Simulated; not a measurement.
ScPd3, DFT, PBEsol, all-electron PAW with datasets made for the crystal, scalar-relativistic, run on 1 thread of Arm Neoverse V1 on a shared host.

The cell comes from COD entry 1523568, which wasn't checked; take it as a given geometry. The listed cell was then made from it by scaling, straining or moving an atom.

Command: `dft run input.yaml --threads 1 --pin off --max-ram 4096MiB --backend cpu --events-out ev --progress --plain --runs-dir out`

```yaml
crystal:
  lattice:
    - [4.00869, 0.0, 0.0]
    - [0.0, 4.00869, 0.0]
    - [0.0, 0.0, 3.969]
  atoms:
    - { symbol: Sc, position: [0.0, 0.0, 0.0] }
    - { symbol: Pd, position: [0.0, 0.5, 0.5] }
    - { symbol: Pd, position: [0.5, 0.0, 0.5] }
    - { symbol: Pd, position: [0.5, 0.5, 0.0] }
kpoints:
  mp_grid: { grid: [8, 8, 8] }
scf:
  occupations: { method: fermi_dirac, width: 0.05 }
hamiltonian:
  xc: pbesol
  pseudopotentials: { kind: all_electron, datasets: crystal }
output:
  forces: true
  stress: true
  eigenvalues: true
  efg: { contact_densities: true }
```

How large is the problem that the program sets up?

75 irreducible k-points, 619 plane waves at Γ, 41 bands.

Estimate the wall time and the peak memory.

52 s of wall time for 13 SCF iterations, with a peak of 0.93 GiB. Times on shared machines scatter by tens of per cent.

And the same cell and mesh by PAW (frozen-core files), asked for forces, stress, eigenvalues, efg, on the same hardware?

11 s, peak memory 0.46 GiB.
